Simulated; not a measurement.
# TiTeSe (P3m1): further runs, part 2 of 2

The steps go on from the part before.

## (3) Phonons, PBEsol

File input.yaml:

```yaml
crystal:
  lattice:
    - [3.6851279116, 0.0, 0.0]
    - [-1.8425639558, 3.1914143876, 0.0]
    - [0.0, 0.0, 6.6347506049]
  atoms:
    - { symbol: Te, position: [0.6666666667, 0.3333333333, 0.25166794] }
    - { symbol: Se, position: [0.3333333333, 0.6666666667, 0.76961768] }
    - { symbol: Ti, position: [0.0, 0.0, 0.97871539] }
kpoints:
  mp_grid: { grid: [8, 8, 4] }
scf:
  occupations: { method: fermi_dirac, width: 0.05 }
hamiltonian:
  xc: pbesol
  pseudopotentials: { kind: all_electron, lapw: { basis_error: 0.002 } }
output: {}
phonons:
  method: fd
  supercell: [1, 1, 1]
```

Potentials or basis: all-electron LAPW, scalar-relativistic.

Run with:

```sh
$ dft run input.yaml --threads 2 --pin off --max-ram 8192MiB --backend cpu --events-out ev --progress --plain --runs-dir out
```

The program printed:

```text
Warning: RAYON_NUM_THREADS=2 ignored (pool sized by the plan → 2); use --threads N
LAPW: plane waves up to 8.367 Å⁻¹, error target 2.0e-3 eV per atom; small_component_spin mean_spin; Ti in spheres of 1.228 Å, 12 of its electrons in bands, Dirac shells []; Se in spheres of 1.235 Å, 24 of its electrons in bands, Dirac shells []; Te in spheres of 1.323 Å, 24 of its electrons in bands, Dirac shells [] (how accurate: hamiltonian.pseudopotentials.lapw.basis_error, Limitations)
Engine: dft, aarch64-unknown-linux-gnu
Pseudopotentials: kind: all_electron
Pseudopotential: Te, LAPW, valence charge 24, lapw/all_electron/scalar/gaussian/Te, Koelling and Harmon's equation, gaussian nucleus
Pseudopotential: Se, LAPW, valence charge 24, lapw/all_electron/scalar/gaussian/Se, Koelling and Harmon's equation, gaussian nucleus
Pseudopotential: Ti, LAPW, valence charge 12, lapw/all_electron/scalar/gaussian/Ti, Koelling and Harmon's equation, gaussian nucleus
Functional definition: PBEsol
  exchange = pbesol_x
  correlation = pbesol_c
Crystal: 3 atoms, lattice volume = 78.030 Å³
Basis set: ecut = 266.7298266437525 eV, 749 PW (Γ), exchange–correlation at level 2
Bands: 36, of which v1, the nominal top of the filled ones, is band 30 counted from 1 (29 counted from 0)
Symmetry: 6 space group operations
k-points: 35 of 256 (time reversal used)
Non-local potential: Te, projectors of the file, none
Non-local potential: Se, projectors of the file, none
Non-local potential: Ti, projectors of the file, none
Initial density: superposition of atomic densities (chi_scale 0.1, normalization cell, long waves kept (reshape's long-wave potential 0.18 eV rms))
Initial wavefunctions: plane waves of lowest kinetic energy (no species holds an atomic orbital)
Functional: x = pbesol(κ = 0.804, μ = 0.12345679012345678), c = pbesol(β = 0.046)
iter 1 solved again at ethr=1.72e-3 eV; its pass at ethr=1.00e-1 eV (dr2=1.03e0 eV) is discarded
SCF iter   1: F=—  HF=-274097.457377 eV  |F-HF|=—  |Δ(HF+E_count)|=         —  Δρ=2.56e-2  dr2=1.03e0  ethr=1.72e-3  ⟨swp⟩=2.0  Hψ=8531  notcnv=0
preconditioner: auto → LDOS  [metal: Δε(μ)=0.088 eV  Ē_g=7.557 eV  σ=0.050 eV  W_gap=0.39  n_scr=22 (ndim 8)  ℏωp=16.8 eV  f_vac=0.097  D(μ)=0.96/eV (n_scr^D=2)  β→1.0]
SCF iter   2: F=—  HF=-274097.527648 eV  |F-HF|=—  |Δ(HF+E_count)|=   7.03e-2  Δρ=2.07e-2  dr2=1.69e0  ethr=1.72e-3  ⟨swp⟩=3.5  Hψ=4320  notcnv=0
iter 3 solved again at ethr=1.23e-4 eV; its pass at ethr=1.72e-3 eV (dr2=7.41e-2 eV) is discarded
SCF iter   3: F=—  HF=-274097.103335 eV  |F-HF|=—  |Δ(HF+E_count)|=   4.24e-1  Δρ=4.68e-3  dr2=7.35e-2  ethr=1.23e-4  ⟨swp⟩=2.0  Hψ=6756  notcnv=0
SCF iter   4: F=—  HF=-274097.091956 eV  |F-HF|=—  |Δ(HF+E_count)|=         —  Δρ=2.12e-3  dr2=5.93e-3  ethr=1.22e-4  ⟨swp⟩=2.0  Hψ=3803  notcnv=0
the basis was enlarged: its passes take 183.9 KiB over the memory plan, 2 of 2 planned eigensolver slots
SCF iter   5: F=—  HF=-274097.090821 eV  |F-HF|=—  |Δ(HF+E_count)|=   1.13e-3  Δρ=4.14e-4  dr2=1.18e-4  ethr=9.89e-6  ⟨swp⟩=2.0  Hψ=3627  notcnv=0
SCF iter   6: F=—  HF=-274097.090803 eV  |F-HF|=—  |Δ(HF+E_count)|=   1.73e-5  Δρ=1.28e-4  dr2=1.07e-5  ethr=1.97e-7  ⟨swp⟩=2.0  Hψ=3627  notcnv=0
SCF iter   7: F=—  HF=-274097.090806 eV  |F-HF|=—  |Δ(HF+E_count)|=   2.22e-6  Δρ=2.96e-5  dr2=4.05e-7  ethr=1.79e-8  ⟨swp⟩=2.1  Hψ=3632  notcnv=0
[... 62 lines left out ...]
SCF 6 converged in 7 iterations: F = -274097.090538 eV  dr2 = 4.93e-11
iter 1 solved again at ethr=2.98e-7 eV; its pass at ethr=1.00e-1 eV (dr2=1.79e-4 eV) is discarded
SCF iter   1: F=—  HF=-274097.090688 eV  |F-HF|=—  |Δ(HF+E_count)|=         —  Δρ=3.19e-4  dr2=1.87e-4  ethr=2.98e-7  ⟨swp⟩=4.9  Hψ=24062  notcnv=0
preconditioner: auto → LDOS  [metal: Δε(μ)=0.087 eV  Ē_g=7.309 eV  σ=0.050 eV  W_gap=0.40  n_scr=22 (ndim 8)  ℏωp=16.8 eV  f_vac=0.128  D(μ)=1.14/eV (n_scr^D=2)  β→1.0]
SCF iter   2: F=—  HF=-274097.090679 eV  |F-HF|=—  |Δ(HF+E_count)|=   9.15e-6  Δρ=2.42e-4  dr2=1.90e-4  ethr=2.98e-7  ⟨swp⟩=3.0  Hψ=8653  notcnv=0
iter 3 solved again at ethr=2.28e-8 eV; its pass at ethr=2.98e-7 eV (dr2=1.37e-5 eV) is discarded
SCF iter   3: F=—  HF=-274097.090642 eV  |F-HF|=—  |Δ(HF+E_count)|=   3.68e-5  Δρ=6.32e-5  dr2=1.36e-5  ethr=2.28e-8  ⟨swp⟩=2.0  Hψ=13896  notcnv=0
SCF iter   4: F=—  HF=-274097.090640 eV  |F-HF|=—  |Δ(HF+E_count)|=   2.34e-6  Δρ=1.49e-5  dr2=2.84e-7  ethr=2.27e-8  ⟨swp⟩=2.0  Hψ=8086  notcnv=0
SCF iter   5: F=—  HF=-274097.090640 eV  |F-HF|=—  |Δ(HF+E_count)|=   6.23e-8  Δρ=5.43e-6  dr2=1.61e-8  ethr=4.73e-10  ⟨swp⟩=2.9  Hψ=8260  notcnv=0
SCF iter   6: F=—  HF=-274097.090640 eV  |F-HF|=—  |Δ(HF+E_count)|=   4.95e-9  Δρ=1.53e-6  dr2=1.24e-9  ethr=2.69e-11  ⟨swp⟩=2.0  Hψ=8086  notcnv=0
SCF iter   7: F=-274097.090640 eV  HF=-274097.090640 eV  |F-HF|=4.07e-10  |Δ(HF+E_count)|=  1.16e-10  Δρ=3.49e-7  dr2=5.38e-11  ethr=4.64e-12 (applied; sched 2.07e-12)  ⟨swp⟩=2.0  Hψ=8086  notcnv=0
SCF 7 converged in 7 iterations: F = -274097.090640 eV  dr2 = 5.38e-11
SCF converged after 10 iterations
Free energy (F): -274097.090806 eV
Harris-Foulkes:  -274097.090806 eV  (|F-HF|=2.33e-10)
Internal energy: -274097.081259 eV  (E = F + TS)
E sigma→0 (E₀):  -274097.086033 eV
Entropy (-TS):   -0.009547 eV (-3.182 meV/atom)
Fermi energy:    10.021604 eV
--- Per-component energies (eV) ---
  E_band       = -2899.665219
  E_kinetic    = 286224.675934
  E_xc         = -8183.288504
  E_electrostatic = -552138.468689  (all electrons and nuclei)
  E_smearing   = -0.009547  (= −TS)
  E_closure    = 0.000000  (closes the sum)
  E_atoms      = -274079.754896  (free atoms, spherical and without spin; not in F)
  Σ components = -274097.090806   (vs F -274097.090806, Δ=0.00e0)
  Basis errors (estimates in eV, not in F): energy 8.5e-4 per atom: plane waves 7.7e-4 (4.5e-4 summed), levels above the bands 4.7e-46, relativity 4.2e-8, radial functions 8.4e-5, core shells 2.6e-6; eigenvalues (radial functions only) 1.4e-6; not estimated: angular momenta, meshes, grids; target (lapw.basis_error) 2.0e-3; muffin-tin radii Ti 1.228 Å, Se 1.235 Å, Te 1.323 Å
--- Forces (eV/Å), atoms counted from 1 ---
  atom   1  Te     0.00000000     0.00000000    -0.00909921
  atom   2  Se     0.00000000     0.00000000     0.10374109
  atom   3  Ti    -0.00000000    -0.00000000    -0.09463839
  max |Σ_I F_I| component: 3.48e-6 eV/Å
--- Band table (eV; the first three rows and the last of 35) ---
  k-point 0: bands = ["-197.3423", "-148.7374", "-137.0105", "-137.0055", "-137.0055", "-98.8601", "-98.8601", "-98.8044", "-47.3366", "-37.4491", "-37.4491", "-37.4436", "-37.4402", "-37.4402", "-26.3222", "-26.3222", "-26.2761", "-26.2761", "-26.2578", "-23.6811", "-23.6811", "-23.6577", "-3.4264", "-1.4873", "5.0327", "7.6803", "7.6803", "9.5398", "10.3728", "10.3728", "10.8623", "10.9349", "10.9349", "13.3682", "13.3682", "14.5351"]
  k-point 1: bands = ["-197.3423", "-148.7374", "-137.0105", "-137.0055", "-137.0055", "-98.8602", "-98.8602", "-98.8044", "-47.3366", "-37.4491", "-37.4491", "-37.4436", "-37.4402", "-37.4402", "-26.3223", "-26.3223", "-26.2761", "-26.2761", "-26.2578", "-23.6811", "-23.6811", "-23.6577", "-3.3855", "-1.5841", "5.4588", "7.6897", "7.6897", "8.6359", "10.3696", "10.3696", "10.8778", "10.8778", "11.0414", "13.4606", "13.4606", "14.9858"]
  k-point 2: bands = ["-197.3423", "-148.7374", "-137.0105", "-137.0055", "-137.0055", "-98.8602", "-98.8602", "-98.8044", "-47.3366", "-37.4491", "-37.4491", "-37.4436", "-37.4402", "-37.4402", "-26.3223", "-26.3223", "-26.2761", "-26.2761", "-26.2578", "-23.6811", "-23.6811", "-23.6577", "-3.3410", "-1.6821", "6.1454", "7.6302", "7.6992", "7.6992", "10.3665", "10.3665", "10.8233", "10.8233", "11.1174", "13.5522", "13.5522", "15.3236"]
  k-point 34: bands = ["-197.3423", "-148.7374", "-137.0105", "-137.0056", "-137.0056", "-98.8602", "-98.8602", "-98.8044", "-47.3322", "-37.4491", "-37.4485", "-37.4430", "-37.4400", "-37.4397", "-26.3182", "-26.3131", "-26.2810", "-26.2791", "-26.2513", "-23.7305", "-23.7134", "-23.6379", "-2.4425", "-0.1660", "5.5745", "5.9198", "6.6000", "7.1673", "8.0114", "8.1933", "10.7362", "11.1395", "11.1917", "12.4928", "13.4251", "15.5936"]
--- Phonons: 6 displaced members + reference (amplitude 0.01 Å, Σ member SCF iterations 42) ---
  symmetry images taken by strict's conditions (phonons.symmetry_images: auto; settled by no image being taken that strict refuses)
  ASR residual: 3.620e-4 → 0.000e0 eV/Å²; symmetrization residual: 8.827e-4 eV/Å²
  largest component of a force at the reference: 1.0e-1 eV/Å
  ASR residual per site (eV/Å²): 3.62e-4 2.40e-4 3.13e-4
  Γ frequencies (cm⁻¹): 0.00 0.00 0.00 105.01 105.01 152.80 183.67 183.67 290.89
  density of states and harmonic sums: on the 19×19×10 q-mesh, interpolated from the force constants of a 1×1×1 supercell (no non-analytic term)
  largest difference from the sums on the solved wave vectors: F 6.09e-1 eV, S 8.66e-4 and C_V 2.58e-4 eV/K
  zero-point energy: 0.074712 eV/cell   skipped modes (ω ≤ 0): 18, of them read as no rigid motion or as one in doubt: 15 (7.479e-3 modes/cell left out, lowest 0.00 cm⁻¹)   left out of the sums: 9.23e-4 of the cell's modes: C_V's classical limit lies that fraction below 3 k_B per atom; for a crystal, a wire or a layer, F and S can be off by more, and a phonons.interpolated_qmesh denser along its periods is the remedy for the sampling
```

Run time: 4 min. Hardware: 2 threads of Arm Neoverse V1, shared host; peak memory 0.58 GiB.

What came out:

```yaml
Free_energy: -274097.0908 eV
Largest_force: 0.104 eV/Å
Band_gap_on_the_k_mesh: none (metal or under the smearing width)
Highest_phonon_frequency_at_Γ: 291 cm⁻¹
```

Forces in eV/Å, atoms in the order of the input:
```
Te   0.000  0.000 -0.009
Se   0.000  0.000  0.104
Ti   0.000  0.000 -0.095
```

Levels at points of the mesh, in eV from the Fermi level:
```
             k point  band 26  band 27  band 28  band 29  band 30  band 31  band 32  band 33  band 34  band 35
  (0.00, 0.00, 0.00)    -2.34    -2.34    -0.48     0.35     0.35     0.84     0.91     0.91     3.35     3.35
 (0.00, 0.00, -0.50)    -2.39    -2.32    -2.32     0.34     0.34     0.80     0.80     1.10     3.53     3.53
 (0.00, -0.50, 0.00)    -3.90    -2.77    -2.40    -2.22    -0.94     0.10     1.14     1.43     2.76     3.30
(0.00, -0.50, -0.50)    -4.35    -2.56    -2.46    -1.45    -0.78    -0.06     1.14     1.40     2.97     3.35
```

Phonon frequencies in cm⁻¹ (negative: imaginary):
| q point | frequencies |
| --- | --- |
| (0.000, 0.000, 0.000) | 0 0 0 105 105 153 184 184 291 |

Caveat: a metal's response needs a denser mesh; this functional lacks dispersion, which binds the layers, so the pressure and a relaxed spacing across them are unreliable. Spin-orbit coupling is left out, which matters for the levels of Te.

## (4) Elastic constants, PBEsol

input.yaml, as its differences from that of step 3:

```diff
@@ -10,3 +10,3 @@
 kpoints:
-  mp_grid: { grid: [8, 8, 4] }
+  mp_grid: { grid: [6, 6, 3] }
 scf:
@@ -16,5 +16,7 @@
   pseudopotentials: { kind: all_electron, lapw: { basis_error: 0.002 } }
-output: {}
-phonons:
-  method: fd
-  supercell: [1, 1, 1]
+output:
+  forces: true
+  stress: true
+elastic:
+  mode: clamped_ion
+  stencil: two_point
```

Run with:

```sh
$ dft run input.yaml --threads 2 --pin off --max-ram 8192MiB --backend cpu --events-out ev --progress --plain --runs-dir out
```

Run time: 2 min. Hardware: 2 threads of Arm Neoverse V1, shared host; peak memory 0.42 GiB.

Results (log left out):

- Free energy: -274097.0841 eV
- Pressure: -2.6 GPa
- Largest force: 0.108 eV/Å
- Band gap on the k mesh: none (metal or under the smearing width)
- Voigt bulk modulus: 61 GPa

Forces in eV/Å, atoms in the order of the input:
```
Te   0.000  0.000 -0.009
Se   0.000  0.000  0.108
Ti   0.000  0.000 -0.098
```

Stress tensor (GPa, compression positive):
```
-3.24  0.00  0.00
 0.00 -3.24  0.00
 0.00  0.00 -1.42
```

Levels at points of the mesh, in eV from the Fermi level:
```csv
k point,band 26,band 27,band 28,band 29,band 30,band 31,band 32,band 33,band 34,band 35
"(0.00, 0.00, 0.00)",-2.35,-2.35,-0.49,0.34,0.34,0.83,0.91,0.91,3.34,3.34
"(0.00, -0.50, 0.00)",-3.90,-2.77,-2.40,-2.22,-0.94,0.09,1.14,1.42,2.75,3.29
```

Elastic tensor in Voigt notation (GPa, ions clamped, in the Cartesian axes of the cell as first typed):
```
112  31  41  16   0   0
 31 112  41 -16   0   0
 43  43  98   0   0   0
 16 -16   0  49   0   0
  0   0   0   0  49  16
  0   0   0   0  16  40
```

Caveat: the k mesh is thin for a metal, which can move the energy by tens of meV per atom; a metal's response needs a denser mesh; elastic constants of metals need much finer meshes, so these are rough; this functional lacks dispersion, which binds the layers, so the pressure and a relaxed spacing across them are unreliable. Spin-orbit coupling is left out, which matters for the levels of Te.

## (5) Overview

| task | potentials or basis | k mesh | cutoff (eV) | basis error allowed | gap on the mesh (eV) | pressure (GPa) | largest force (eV/Å) |
| --- | --- | --- | --- | --- | --- | --- | --- |
| density of states | all-electron PAW datasets made for the crystal | 8 × 8 × 4 | 320 | - | none | -2.7 | 0.10 |
| phonons | all-electron LAPW, scalar-relativistic | 8 × 8 × 4 | 267 | 0.002 eV/atom | none | - | 0.10 |
| elastic constants | all-electron LAPW, scalar-relativistic | 6 × 6 × 3 | 267 | 0.002 eV/atom | none | -2.6 | 0.11 |

Alike in all rows: level PBEsol; no spin polarisation; cell as given; smearing fermi-dirac 0.05 eV.

Caveats: this functional lacks dispersion, which binds the layers, so the pressure and a relaxed spacing across them are unreliable; a metal's response needs a denser mesh (some runs); the program warned that the printed levels may be off, so bands, gaps and densities of states are rough (some runs); the k mesh is thin for a metal, which can move the energy by tens of meV per atom (some runs); elastic constants of metals need much finer meshes, so these are rough (some runs).

Compare energies only between runs with the same functional and basis.
